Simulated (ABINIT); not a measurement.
Here is an ABINIT 10.8.3 (patched build) calculation.

File run.abi:

```
# Pseudopotentials
pp_dirpath "./"
pseudos "Mg.upf, Na.upf, F.upf"

# Structure
acell 3*1.0 Angstrom
rprim
     3.9508390000     0.0000000000     0.0000000000
     0.0000000000     3.9508390000     0.0000000000
     0.0000000000     0.0000000000     3.9508390000
ntypat 3
znucl 12 11 9
natom 5
typat 1 2 3 3 3
xred
     0.5000000000     0.5000000000     0.5000000000
     0.0000000000     0.0000000000     0.0000000000
     0.0000000000     0.5000000000     0.5000000000
     0.5000000000     0.0000000000     0.5000000000
     0.5000000000     0.5000000000     0.0000000000

# Plane-wave basis
ecut 38.0

# k points
kptopt 1
ngkpt 5 5 5
nshiftk 1
shiftk 0.0 0.0 0.0

# Exchange and correlation
ixc -116133

# Bands and occupations
nband 24
occopt 3
tsmear 0.05 eV

# SCF cycle
nstep 100
tolvrs 1.0e-10

# Output
iomode 3
prtwf 0
prtden 0
prteig 0
prtebands 0
```

Potentials or basis: PseudoDojo NC SR PBEsol v0.4.1 standard.

Launch:

```console
$ abinit run.abi > log 2>&1
```

Problem. Predict the pressure.

Solution. -3.3 GPa.

Problem. Predict the band gap on the k mesh.

Solution. 5.93 eV, indirect (least direct gap 6.31 eV).

Caveat: the cutoff is short for stress, so the pressure is rough; an odd mesh through Γ misses points on the zone boundary, where band edges often lie.

A run of the PBEsol single point behind this (5 atoms in its input) took 36 s on one thread of Arm Neoverse V2. The host was shared with other jobs, which can slow a run.
